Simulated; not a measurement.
**What a change of settings does to a run on W**

The geometry is COD entry 1534935, unchecked; take it as a test cell.

First run: DFT, PBE, all-electron LAPW, scalar-relativistic.

Command: `dft run input.yaml --threads 1 --pin off --max-ram 2048MiB --backend cpu --events-out ev --progress --plain --runs-dir out` The run took 25 s on 1 thread of Arm Neoverse V2 (shared host), peak memory 0.37 GiB.

```yaml
crystal:
  lattice:
    - [0.0, 2.03, 2.03]
    - [2.03, 0.0, 2.03]
    - [2.03, 2.03, 0.0]
  atoms:
    - { symbol: W, position: [0.0, 0.0, 0.0] }
kpoints:
  mp_grid: { grid: [14, 14, 14] }
  band_path:
    path:
      - [0.0, 0.0, 0.0]
      - [0.5, 0.0, 0.5]
      - [0.625, 0.25, 0.625]
      - [0.375, 0.375, 0.75]
      - [0.0, 0.0, 0.0]
      - [0.5, 0.5, 0.5]
      - [0.5, 0.25, 0.75]
      - [0.5, 0.0, 0.5]
    npoints: 14
scf:
  occupations: { method: fermi_dirac, width: 0.05 }
hamiltonian:
  xc: pbe
  pseudopotentials: { kind: all_electron, lapw: { basis_error: 0.00025 } }
output:
  forces: true
  stress: true
  eigenvalues: true
  fatbands: true
  populations: true
  dos: { projected: true, de: 0.2, e_range: [-14, 8] }
```

Result: converged; pressure -4.57 GPa; no gap on the k mesh; 8 SCF iterations.

Spin–orbit coupling is left out, though it moves levels of the heavy atoms by tenths of an eV or more.

The input is then changed:

```diff
@@ -20,5 +20,6 @@
     npoints: 14
 scf:
-  occupations: { method: fermi_dirac, width: 0.05 }
+  occupations: { method: tetrahedron_uncorrected }
+  convergence: { dr2_threshold: 0.0001 }
 hamiltonian:
   xc: pbe
@@ -28,6 +29,4 @@
   stress: true
   eigenvalues: true
-  fatbands: true
   populations: true
-  dos: { projected: true, de: 0.2, e_range: [-14, 8] }
```

Problem. Predict the outcome of the changed run.

Solution. It converged; energy at zero smearing +33.0 meV/atom from the first run; pressure -4.08 GPa; no gap on the k mesh; 6 SCF iterations.
